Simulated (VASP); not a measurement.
A run of VASP 6.6.1 is set up as follows.

Contents of INCAR:

```
SYSTEM = SnS
ALGO     = Normal         ! electronic algorithm
EDIFF    = 1E-7           ! SCF threshold, eV
EDIFFG   = -0.005         ! ionic threshold
ENCUT    = 520            ! plane-wave cutoff, eV
GGA      = PE             ! functional
IBRION   = 2              ! ionic algorithm
ISIF     = 3              ! what is computed and relaxed
ISMEAR   = 0              ! smearing method
LASPH    = .TRUE.         ! aspherical terms in the spheres
LCHARG   = .FALSE.        ! write CHGCAR
LREAL    = .FALSE.        ! projectors in reciprocal space
LWAVE    = .FALSE.        ! write WAVECAR
NELM     = 120            ! most SCF steps
NSW      = 60             ! ionic steps
POTIM    = 0.3            ! step
PREC     = Accurate       ! precision mode
SIGMA    = 0.1            ! smearing width, eV
```

The input KPOINTS:

```
k-points
0
G
  8 8 8
  0 0 0
```

The input POSCAR:

```
SnS                                     
1.0
    0.0000000000      2.9220291001      2.9220291001
    2.9220291001     -0.0000000000      2.9220291001
    2.9220291001      2.9220291001     -0.0000000000
  Sn              S             
     1     1
Direct
     0.5000000000000000    0.5000000000000000    0.5000000000000000
     0.0000000000000000    0.0000000000000000    0.0000000000000000
```

Potentials or basis: VASP PAW PBE potentials, release 64 (Sn_d, S).

Run with:

```bash
$ cat potpaw_PBE.64/Sn_d/POTCAR potpaw_PBE.64/S/POTCAR > POTCAR
$ mpirun -np 1 vasp_std > vasp.out
```

(1) What does it give for the relaxed cell?

(2) What does it give for the band gap on the k mesh?

(3) Estimate the space group after relaxing (to 0.05 Å).

## Answers

(1) a = 4.132 Å, b = 4.132 Å, c = 4.132 Å, α = 60.00°, β = 60.00°, γ = 60.00°.

(2) 0.52 eV, direct.

(3) Fm-3m (No. 225).

Caveat: spin-orbit coupling is left out, which moves the levels of the heavy elements.

The PBE cell relaxation behind this (2 atoms in its input) took 23 s (wall time) on one MPI rank of Intel Xeon Platinum 8259CL (Skylake/Cascade Lake). The host was shared with other jobs, which can slow a run.
